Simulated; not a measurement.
CaF₂: energy along a strain

CaF₂, Fm-3m, a = 5.439 Å. The program: r2SCAN, PAW, 500 eV, Γ-centred 8×8×8 mesh on 3 atoms, Gaussian smearing 0.05 eV; no spin polarisation. Cell vectors (Å): 0.000 2.719 2.719; 2.719 0.000 2.719; 2.719 2.719 0.000. The cell is strained by x per cent times the pattern (0 0 0 1 0 0) in the order xx yy zz yz xz xy (engineering shears), with fractional coordinates held. y is the free energy over the start, V0 = 13.408 Å³/atom. Symmetry makes y even in x.

| x (%) | y (meV/atom) |
| --- | --- |
| -4.00 | ? |
| -2.00 | 0.73 |
| 0.00 | 0.00 |
| 0.50 | 0.05 |
| 1.00 | 0.19 |
| 1.50 | 0.41 |
| 2.50 | 1.15 |
| 3.00 | 1.65 |
| 3.50 | 2.25 |

**Question.** Fit y = c2 x² + c4 x⁴ to the other rows, get the stiffness along the pattern, and predict the missing energy.

**Answer.** Least squares on the rows shown. y = 0.1832 x² + 3.334×10⁻⁵ x⁴. The clamped-ion stiffness p·C·p = 2 × 1.832 eV × 160.2 / 13.408 Å³ = 44 GPa, which is C44 in these axes. At x = -4.00 the fit asked for gives 2.94 meV/atom. The run gave 2.95 meV/atom, so the fit is 0.01 meV/atom too low, a small miss on the scale of the series.

Cost: 9 runs of about 0.97 core-minutes in all, on Arm Neoverse V2 (shared hosts).